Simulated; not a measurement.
LiVSe2 under changes of volume

One of the cells (17.468 Å³/atom); the others are scaled copies at fixed shape and fractional positions:

```
Se V Li
1.0
     3.53423    0.00000    0.00000
    -1.76711    3.06073    0.00000
     0.00000    0.00000    6.45916
Se V Li
2 1 1
Direct
  0.66667 0.33333 0.76673
  0.33333 0.66667 0.23327
  0.00000 0.00000 0.00000
  0.00000 0.00000 0.50000
```

The cell comes from a database or a generator and needn't be the stable form of this composition.

- Program: an electronic-structure code
- Functional: PBE
- Potentials or basis: built-in PAW
- Cutoff: 420 eV (not typed: the program's choice for these potentials)
- k mesh: 9 × 9 × 4
- Occupations: fermi-dirac, width 0.05 eV
- Spin: collinear spin, ferromagnetic start
- Starting moments: [0.0, 0.0, 2.0, 0.0] μB

```csv
volume (Å³/atom),energy over the lowest point (meV/atom),pressure (GPa),moment (μB per cell),largest force (eV/Å)
16.420,56.12,9.4,1.77,0.568
16.769,37.56,7.7,1.88,0.398
17.118,22.89,5.9,1.94,0.241
17.468,11.99,4.2,1.98,0.095
17.817,?,?,?,?
18.166,0.74,1.1,2.00,0.167
18.516,0.00,-0.3,2.00,0.284
```

Question: What does the run at 17.817 Å³/atom give?

Answer: Energy over the lowest point 4.65 meV/atom; pressure 2.6 GPa; moment 1.99 μB per cell; largest force 0.040 eV/Å.

Worked out: A Birch-Murnaghan fit of order 3 (a polynomial in V^(-2/3)) to the other rows has its minimum at 18.42 Å³/atom with B0 = V·E''(V) = 74 GPa (rough, since the energies scatter) at fixed shape and positions, which overstates the stiffness. It gives 4.67 meV/atom at 17.817 Å³/atom, against the run's 4.65, and -dE/dV = 2.6 GPa, against 2.6. A parabola through the other rows of the moment, of slope 0.0397 μB per Å³/atom there, gives 2.01 μB, against the run's 1.99.

Energies are extrapolated to zero smearing.

Cost: 7 timed runs behind this (PBE single point; inputs of 4 atoms) needed 8.4 to 19 s of wall time each (median 8.8 s), on 2 threads of Arm Neoverse V1. Launch command: `dft run input.yaml --threads 2 --pin off --max-ram 5120MiB --backend cpu --events-out ev --progress --plain --runs-dir out`. The hosts were shared, so the times are rough. The program was a development build.
